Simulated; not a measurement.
# Searching the electronic states of Ti2CS, part 2 of 2

Aim: see which self-consistent states Ti2CS reaches from different starts at one fixed geometry, and which of them is lowest. Ti$_{2}$CS is taken in its deposited structure (space group P6_3/mmc), 8 atoms in the cell. Source: COD entry 9008971.

DFT PBEsol+U, PAW, plane waves, scalar-relativistic; U − J = 3 eV on Ti d. Earlier steps stand in the parts before.

## (9) Opposed moments ++-+, plain SCF

File input.yaml:

```yaml
crystal:
  lattice:
    - [3.20999933, 0.0, 0.0]
    - [-1.60499967, 2.77994097, 0.0]
    - [0.0, 0.0, 11.2]
  atoms:
    - { symbol: Ti, position: [0.33333333, 0.66666667, 0.099], spin: 1.0 }
    - { symbol: Ti, position: [0.66666667, 0.33333333, 0.599], spin: 1.0 }
    - { symbol: Ti, position: [0.33333333, 0.66666667, 0.401], spin: -1.0 }
    - { symbol: Ti, position: [0.66666667, 0.33333333, 0.901], spin: 1.0 }
    - { symbol: C, position: [0.0, 0.0, 0.0] }
    - { symbol: C, position: [0.0, 0.0, 0.5] }
    - { symbol: S, position: [0.66666667, 0.33333333, 0.25] }
    - { symbol: S, position: [0.33333333, 0.66666667, 0.75] }
magnetization:
  spin_polarized: true
hamiltonian:
  xc: pbesol
  pseudopotentials: { kind: paw }
  hubbard: { sites: [{ species: Ti, l: d, u_eff: 3.0 }] }
basis:
  ecutwfc: 420
kpoints:
  mp_grid: { grid: [8, 8, 2] }
scf:
  occupations: { method: fermi_dirac, width: 0.05 }
  lower_state_search: "off"
output:
  forces: true
  stress: true
```

The log of the run, cut to the lines that bear on the results:

```text
[... 29 lines as in an earlier run ...]
Starting moments: Σ|m| = 4 μB on 4 of 8 sites
[... 2 lines as in an earlier run ...]
SCF iter   1: F=—  HF=-12163.304069 eV  |F-HF|=—  |Δ(HF+E_count)|=         —  Δρ=6.99e-2 (↑6.99e-2 ↓6.00e-2)  dr2=3.12e1  dr2_m=1.14e0  M=0.614 μB ∫|m|=2.098 μB  β_m=0.30  ethr=3.10e-3  ⟨swp⟩=5.5  Hψ=6927  notcnv=0
[...]
[... 1 line as in an earlier run ...]
[...]
spin-set hold released at iteration 9 (site moments contracting): the magnetisation degrees of freedom join the quasi-Newton model from the next iteration; the mixer history was flushed
[...]
SCF iter  28: F=-12157.565703 eV  HF=-12157.565703 eV  |F-HF|=9.46e-11  |Δ(HF+E_count)|=  3.75e-10  Δρ=2.50e-7 (↑1.90e-7 ↓2.50e-7)  dr2=1.35e-10  dr2_m=3.13e-11  M=0.000 μB ∫|m|=0.000 μB  ethr=1.00e-12  ⟨swp⟩=1.0  Hψ=4169  notcnv=0
[... 2 lines as in an earlier run ...]
[...]
SCF converged after 28 iterations
Magnetization: 0.0000 μB (34.0000 up, 34.0000 down)
Absolute magnetization: 0.0001 μB (∫|ρ↑−ρ↓|, with the PAW one-centre terms)
Spin contamination: 0.0000 ħ² per cell (⟨S²⟩ above its minimum at these occupations)
[...]
Free energy (F): -12157.565703 eV
[...]
E sigma→0 (E₀):  -12157.555977 eV
Entropy (-TS):   -0.019453 eV (-2.432 meV/atom)
Fermi energy:    14.572004 eV
[... 33 lines left out: energy terms, forces, stress ...]
Occupation matrices written to <dir>
```

Wall time 24 s (2 threads of an Arm CPU, shared host); peak memory 0.49 GiB.

This is the state of step 2 again (non-magnetic), after 28 iterations.

## (10) A moment on one site alone, plain SCF

Changes to input.yaml since step 9:

```diff
@@ -6,6 +6,6 @@
   atoms:
-    - { symbol: Ti, position: [0.33333333, 0.66666667, 0.099], spin: 1.0 }
+    - { symbol: Ti, position: [0.33333333, 0.66666667, 0.099] }
     - { symbol: Ti, position: [0.66666667, 0.33333333, 0.599], spin: 1.0 }
-    - { symbol: Ti, position: [0.33333333, 0.66666667, 0.401], spin: -1.0 }
-    - { symbol: Ti, position: [0.66666667, 0.33333333, 0.901], spin: 1.0 }
+    - { symbol: Ti, position: [0.33333333, 0.66666667, 0.401] }
+    - { symbol: Ti, position: [0.66666667, 0.33333333, 0.901] }
     - { symbol: C, position: [0.0, 0.0, 0.0] }
```

The log of the run, cut to the lines that bear on the results:

```text
[... 29 lines as in an earlier run ...]
Starting moments: Σ|m| = 1 μB on 1 of 8 sites
[... 2 lines as in an earlier run ...]
SCF iter   1: F=—  HF=-12163.872443 eV  |F-HF|=—  |Δ(HF+E_count)|=         —  Δρ=6.03e-2 (↑6.03e-2 ↓5.55e-2)  dr2=3.12e1  dr2_m=2.80e-1  M=0.282 μB ∫|m|=0.678 μB  β_m=0.30  ethr=3.10e-3  ⟨swp⟩=5.3  Hψ=6768  notcnv=0
[...]
[... 1 line as in an earlier run ...]
[...]
spin-set hold released at iteration 9 (site moments contracting): the magnetisation degrees of freedom join the quasi-Newton model from the next iteration; the mixer history was flushed
[...]
SCF iter  27: F=-12157.565703 eV  HF=-12157.565703 eV  |F-HF|=7.68e-10  |Δ(HF+E_count)|=  2.69e-10  Δρ=3.82e-7 (↑3.82e-7 ↓1.88e-7)  dr2=8.27e-10  dr2_m=2.44e-11  M=-0.000 μB ∫|m|=0.000 μB  ethr=1.38e-12  ⟨swp⟩=1.0  Hψ=4197  notcnv=0
WARN: the starting moments were not kept: the SCF closed with an absolute magnetisation of 5.3e-5 μB, where they sum to 1 μB in size (1 site). That is at most 0.1 of that sum. Measured as dr2_m measures the in/out step, that magnetisation stands 3.3e-10 eV from none, at or under the [...]
[... 1 line as in an earlier run ...]
[...]
SCF converged after 27 iterations
Magnetization: -0.0000 μB (34.0000 up, 34.0000 down)
Absolute magnetization: 0.0001 μB (∫|ρ↑−ρ↓|, with the PAW one-centre terms)
Spin contamination: 0.0000 ħ² per cell (⟨S²⟩ above its minimum at these occupations)
[...]
Free energy (F): -12157.565703 eV
[...]
E sigma→0 (E₀):  -12157.555977 eV
Entropy (-TS):   -0.019453 eV (-2.432 meV/atom)
Fermi energy:    14.572004 eV
[... 33 lines left out: energy terms, forces, stress ...]
Occupation matrices written to <dir>
```

Run time: 23 s. Hardware: 2 threads of an Arm CPU, shared host; peak memory 0.49 GiB.

The run ends in the same state as step 2 (non-magnetic); it took 27 iterations.

## (11) Parallel moments, Broyden mixing, no switch to direct minimisation

Changes to input.yaml since step 10:

```diff
@@ -6,6 +6,6 @@
   atoms:
-    - { symbol: Ti, position: [0.33333333, 0.66666667, 0.099] }
+    - { symbol: Ti, position: [0.33333333, 0.66666667, 0.099], spin: 1.0 }
     - { symbol: Ti, position: [0.66666667, 0.33333333, 0.599], spin: 1.0 }
-    - { symbol: Ti, position: [0.33333333, 0.66666667, 0.401] }
-    - { symbol: Ti, position: [0.66666667, 0.33333333, 0.901] }
+    - { symbol: Ti, position: [0.33333333, 0.66666667, 0.401], spin: 1.0 }
+    - { symbol: Ti, position: [0.66666667, 0.33333333, 0.901], spin: 1.0 }
     - { symbol: C, position: [0.0, 0.0, 0.0] }
@@ -27,2 +27,4 @@
   lower_state_search: "off"
+  algorithm: density_mixing
+  mixing: { algorithm: broyden, beta: 0.3 }
 output:
```

The log of the run, cut to the lines that bear on the results:

```text
[... 29 lines as in an earlier run ...]
Starting moments: Σ|m| = 4 μB on 4 of 8 sites
[... 2 lines as in an earlier run ...]
SCF iter   1: F=—  HF=-12163.255762 eV  |F-HF|=—  |Δ(HF+E_count)|=         —  Δρ=7.44e-2 (↑7.44e-2 ↓5.67e-2)  dr2=3.09e1  dr2_m=1.26e0  M=1.356 μB ∫|m|=2.099 μB  β_m=0.30  ethr=3.10e-3  ⟨swp⟩=5.4  Hψ=6840  notcnv=0
[...]
[... 1 line as in an earlier run ...]
[...]
spin-set hold released at iteration 8 (site moments contracting): the magnetisation degrees of freedom join the quasi-Newton model from the next iteration; the mixer history was flushed
[...]
SCF iter  23: F=-12157.565703 eV  HF=-12157.565703 eV  |F-HF|=3.64e-12  |Δ(HF+E_count)|=  3.35e-10  Δρ=1.31e-7 (↑8.21e-8 ↓1.31e-7)  dr2=1.45e-11  dr2_m=6.35e-12  M=0.000 μB ∫|m|=0.000 μB  ethr=1.00e-12  ⟨swp⟩=1.0  Hψ=4179  notcnv=0
WARN: the starting moments were not kept: the SCF closed with an absolute magnetisation of 2.3e-6 μB, where they sum to 4 μB in size (4 sites). That is at most 0.1 of that sum. Measured as dr2_m measures the in/out step, that magnetisation stands 3.3e-13 eV from none, at or under the [...]
[... 1 line as in an earlier run ...]
[...]
this state was not tested for a lower state beside it, because the mixer in use, unlike msr1, does not test its closes by its own steps (another_mixer; see scf.mixing.algorithm and scf.lower_state_search)
SCF converged after 23 iterations
Magnetization: 0.0000 μB (34.0000 up, 34.0000 down)
Absolute magnetization: 0.0000 μB (∫|ρ↑−ρ↓|, with the PAW one-centre terms)
Spin contamination: 0.0000 ħ² per cell (⟨S²⟩ above its minimum at these occupations)
[...]
Free energy (F): -12157.565703 eV
[...]
E sigma→0 (E₀):  -12157.555977 eV
Entropy (-TS):   -0.019453 eV (-2.432 meV/atom)
Fermi energy:    14.572005 eV
[... 33 lines left out: energy terms, forces, stress ...]
Occupation matrices written to <dir>
```

It took 14 s on 2 threads of an Arm CPU, shared host; peak memory 0.53 GiB.

This is the state of step 2 again (non-magnetic), after 23 iterations.

## (12) All ends together

```
step  iterations  state  moments of Ti1 Ti2 Ti3 Ti4 (μB)  total (μB)  gap (eV)  pressure (GPa)  above lowest (meV/atom)
   2          18      1              0.00 0.00 0.00 0.00        0.00      none            -2.3                      0.0
   3          19      1              0.00 0.00 0.00 0.00        0.00      none            -2.3                      0.0
   4          10      1              0.00 0.00 0.00 0.00        0.00      none            -2.3                      0.0
   5          15      1              0.00 0.00 0.00 0.00        0.00      none            -2.3                      0.0
   6          28      1              0.00 0.00 0.00 0.00        0.00      none            -2.3                      0.0
   7          17      1              0.00 0.00 0.00 0.00        0.00      none            -2.3                      0.0
   8          18      1              0.00 0.00 0.00 0.00        0.00      none            -2.3                      0.0
   9          28      1              0.00 0.00 0.00 0.00        0.00      none            -2.3                      0.0
  10          27      1              0.00 0.00 0.00 0.00        0.00      none            -2.3                      0.0
  11          23      1              0.00 0.00 0.00 0.00        0.00      none            -2.3                      0.0
```

States are numbered from the lowest. Starts by step: 2 parallel moments, plain SCF; 3 opposed moments ++--, plain SCF; 4 no spin polarisation; 5 spin on, no moments given (the program may seed its own), plain SCF; 6 opposed moments +++-, plain SCF; 7 parallel moments scaled by 0.03, plain SCF; 8 moments ++++ scaled by 1.4, plain SCF; 9 opposed moments ++-+, plain SCF; 10 a moment on one site alone, plain SCF; 11 parallel moments, Broyden mixing, no switch to direct minimisation.

The 10 runs of this session took 2.6 min in all, from 4.3 s to 26 s each.

Decimal logarithm of the largest residual (eV) by iteration, counted through all cycles of a run (7 of the 10 runs):

```
iteration  step 2  step 3  step 4  step 5  step 6  step 7  step 11
        1     1.5     1.5     1.5     1.5     1.5     1.5      1.5
        2     1.2     1.2     0.9     1.2     1.2     1.2      1.2
        3     0.4     0.4     0.2     0.3     0.4     0.5      0.4
        4    -0.2    -0.2    -0.6     0.2    -0.2    -0.2     -0.2
        5    -0.8    -0.8    -1.8    -0.2    -0.8    -0.9     -0.7
        6    -1.0    -1.0    -2.8    -0.8    -1.0    -1.8     -1.0
        8    -1.3    -1.3    -4.9    -2.0    -1.3    -3.4     -1.3
       11    -3.1    -2.2       -    -4.6    -2.1    -4.5     -4.3
       13    -4.8    -4.0       -    -5.4    -2.9    -6.6     -3.4
       16    -8.1    -7.5       -       -    -4.4    -8.8     -5.2
       18   -10.1    -9.4       -       -    -5.1       -     -7.1
       21       -       -       -       -    -6.0       -     -9.2
       23       -       -       -       -    -7.2       -    -10.8
       26       -       -       -       -    -8.5       -        -
       28       -       -       -       -    -9.9       -        -
```

## (13) Results

What follows sums up all 2 parts.

```
                      quantity                     value
               distinct states  1 from 10 converged runs
lowest state from plain starts              non-magnetic
                  total moment          0.00 μB per cell
             gap on the k-mesh                      none
                      pressure                  -2.3 GPa
                 largest force                0.020 eV/Å
```

Distinct end states: 1, from 10 converged runs. Spin polarisation gains nothing here: every starting moment dies out. A lower state than any found can't be excluded.
